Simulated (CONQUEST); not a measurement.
Ag:

```
CELL_PARAMETERS angstrom
2.88888 0.00000 0.00000
0.00000 2.88888 0.00000
0.00000 0.00000 4.08550
ATOMIC_POSITIONS crystal
Ag 0.00000 0.00000 0.00000
Ag 0.50000 0.50000 0.50000
```

Base run:

| Item | Value |
| --- | --- |
| Program | CONQUEST 1.3 |
| Functional | PBE |
| Potentials or basis | PseudoDojo NC PBE, SZ, grid cutoff 120 Ha |
| k mesh | 9 × 9 × 7 |
| Occupations | fermi-dirac, width 0.05 eV |
| Spin | no spin polarisation |

Its results: band gap on the k mesh none (metal or under the smearing width); pressure 19.7 GPa.

Q: The run is repeated on the same cell with these changes: potentials or basis from PseudoDojo NC PBE, SZ, grid cutoff 120 Ha to PseudoDojo NC PBE, DZP, grid cutoff 120 Ha. What comes out?

A: Band gap on the k mesh none (metal or under the smearing width); pressure 5.0 GPa.

Caveats: the basis of atomic orbitals isn't converged, which shifts pressures, moduli and gaps; the run breaks the cell's symmetry a little; the atomic basis is small (some runs); the box holds several primitive cells, so bands are folded and the points are those of the box's own zone (some runs); so large a pressure means that the cell lies far from this level's equilibrium, or that cutoff or potentials fall short (some runs).

Of two timed runs behind this (PBE single point), the shorter needed 14 s of wall time and the longer 44 s, on one thread of Intel Xeon 6975P-C (Granite Rapids). Launch command: `Conquest`. The hosts were shared, so the times are rough.
